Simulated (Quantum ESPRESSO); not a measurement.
Here is a Quantum ESPRESSO 7.5 calculation.

File run.py:

```python
import numpy as np
from ase.calculators.espresso import Espresso, EspressoProfile
from ase.io import read

atoms = read('POSCAR')

input_data = {
    'control': {'calculation': 'scf', 'prefix': 'pwscf', 'outdir': './tmp', 'tprnfor': True, 'tstress': True, 'disk_io': 'nowf'},
    'system': {'ecutwfc': 36.0, 'ecutrho': 216.0, 'nbnd': 20, 'input_dft': 'pbe', 'occupations': 'smearing', 'smearing': 'mv', 'degauss': 0.00734986, 'vdw_corr': 'grimme-d3', 'dftd3_version': 4},
    'electrons': {'conv_thr': 4e-10, 'electron_maxstep': 120, 'mixing_beta': 0.5},
}
pseudopotentials = {'Ti': 'Ti.LDA_PW-JTH.UPF', 'W': 'W.LDA_PW-JTH.UPF'}
profile = EspressoProfile(command='pw.x', pseudo_dir='pseudo')
dft = Espresso(profile=profile, input_data=input_data, pseudopotentials=pseudopotentials, kpts=(10, 10, 6), koffset=(0, 0, 0))
atoms.calc = dft

print(f'energy {atoms.get_potential_energy():.8f} eV')
print('forces (eV/A)')
print(np.round(atoms.get_forces(), 6))
print('stress (eV/A^3, Voigt)')
print(np.round(atoms.get_stress(), 8))
print(f'Fermi level {dft.get_fermi_level():.4f} eV')
```

The input POSCAR:

```
TiW
1.0
    1.5937252200     -2.2546343400      0.0000000000
    1.5937252200      2.2546343400      0.0000000000
    0.0000000000      0.0000000000      4.4681168000
Ti W
1 1
Direct
    0.9040577200      0.9673431800      0.9973932700
    0.5959422800      0.5326568200      0.5026067300
```

Potentials or basis: JTH 2.0 LDA.

Command:

```console
$ OMP_NUM_THREADS=1 python run.py
```

Problem. What does it give for the pressure?

Solution. -0.3 GPa.

Problem. What does it give for the band gap on the k mesh?

Solution. None (metal or under the smearing width).

Stress tensor (GPa, compression positive):
```
-5.13  2.88  0.38
 2.88 -2.31 -0.23
 0.38 -0.23  6.50
```

Caveat: the potentials were made for another functional, which shifts forces and pressure; the cutoff is low for these files, which shifts pressure and relaxed volume; pairwise dispersion overbinds metals, which lowers pressure and volume. Spin-orbit coupling is left out, which matters for the levels of W.

Timing: the PBE+D3(BJ) single point behind this (2 atoms in its input) took 33 s on one thread of AMD EPYC 9R45 (Zen 5). The host was shared with other jobs, which can slow a run.
